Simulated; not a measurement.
HgS:

```xyz
2
Lattice="0.0000 2.9259 2.9259 2.9259 0.0000 2.9259 2.9259 2.9259 0.0000" Properties=species:S:1:pos:R:3 pbc="T T T"
Hg    0.0000    0.0000    0.0000
S     4.3888    4.3888    4.3888
```

Measurements of this composition are mostly on another form, of space group No. 152.

| Property | Result |
| --- | --- |
| Program | unnamed code |
| Task | phonons |
| Functional | LDA |
| Potentials or basis | built-in PAW |
| Cutoff | 420 eV (not typed: the program's choice for these potentials) |
| k mesh | 6 × 6 × 6 |
| Occupations | fermi-dirac, width 0.05 eV |
| Spin | no spin polarisation |
| q mesh | 2 × 2 × 2 |
| Path | [["G", "X", "W", "K", "G", "L", "U", "W", "L", "K"], ["U", "X"]] |
| Points for each segment of the path | 8 |

**Question.** Is this structure dynamically stable at this level, and how far does the spectrum reach?

**Answer.** Yes, as far as this q mesh shows: no mode on the path is imaginary. The highest frequency is 288 cm⁻¹.

A q mesh this small can miss soft modes between its points.

Caveat: the q mesh is small, so phonon branches between its points and thermal values are rough.

Run time: the LDA phonon run behind this took 33 s (wall time) on 2 threads of Intel Xeon at 2.5 GHz (Skylake/Cascade Lake), with a peak memory of 0.53 GiB. Command: `dft run input.yaml --threads 2 --pin off --max-ram 5632MiB --backend cpu --events-out ev --progress --plain --runs-dir out`. The host was shared, and the program was a development build.
